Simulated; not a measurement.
## Te2Rh (P-3m1), stationary points along a deformation path

Method: DFT PBEsol, scalar-relativistic, plane waves, PAW. The runs took a 420 eV cutoff, a Γ-centred 15×15×10 mesh and Gaussian smearing (0.15 eV). No spin polarisation. Energies are free energies at this smearing, counted from the undisturbed cell; pressure is positive in compression.

Reference structure (as given, not relaxed at this level; it stands at -0.8 GPa, and it needn't be the usual structure):

```xyz
3
Lattice="3.9200 0.0000 0.0000 -1.9600 3.3948 0.0000 0.0000 0.0000 5.4100" Properties=species:S:1:pos:R:3 pbc="T T T"
Te    0.0000    2.2632    1.3525
Te    1.9600    1.1316    4.0575
Rh    0.0000    0.0000    0.0000
```

At fixed volume and fractional coordinates, lengths along (0.000, 0.000, 1.000) are scaled against those across it; ρ is that ratio over its starting value. V = 23.998 Å³/atom. Δσ is the stress along the axis less the mean stress across it (compression positive).

```
    ρ  ΔE (meV/atom)  Δσ (GPa) space group
0.850           57.0      7.36        P-3m1
0.920           13.5      3.62        P-3m1
1.000            0.0     -0.34        P-3m1
1.100           24.7     -4.75        P-3m1
1.200           78.5     -7.26        P-3m1
```

Q: How does the stress give the slope of the energy, and where is the energy stationary?

A: Along the path d ln(length) is 2/3 d ln ρ on the axis and −1/3 d ln ρ across it, so dE/d ln ρ = −(2/3) V Δσ: the energy falls with ρ where Δσ is positive. Δσ vanishes or changes sign between ρ = 0.920 and 1.000, a minimum (near 0.99 by linear interpolation). Pairs of stationary points between two samples would go unseen, and could change a minimum read from distant neighbours into a maximum.

Q: Integrate that slope from ρ = 1 to 1.200 by the trapezoid rule.

A: With V/N in Å³ and 1 eV/Å³ = 160.2 GPa the slopes at ρ = 1.000, 1.100, 1.200 are 34, 474, 725 meV/atom per unit of ln ρ. The steps add 24.2 + 52.2 = 76.4 meV/atom, against 78.5 from the energies; the trapezoid rule misses the curvature of the slope within each step.

Forces appear on the atoms along this scan, and letting them relax would lower the energy and soften the response. In a metal these slopes depend on the k mesh and the smearing.

Cost: 5 of the runs behind this (PBEsol single point; inputs of 3 atoms) took 19 to 21 s of wall time each (median 20 s), on one thread (processor not recorded). The program was a development build.
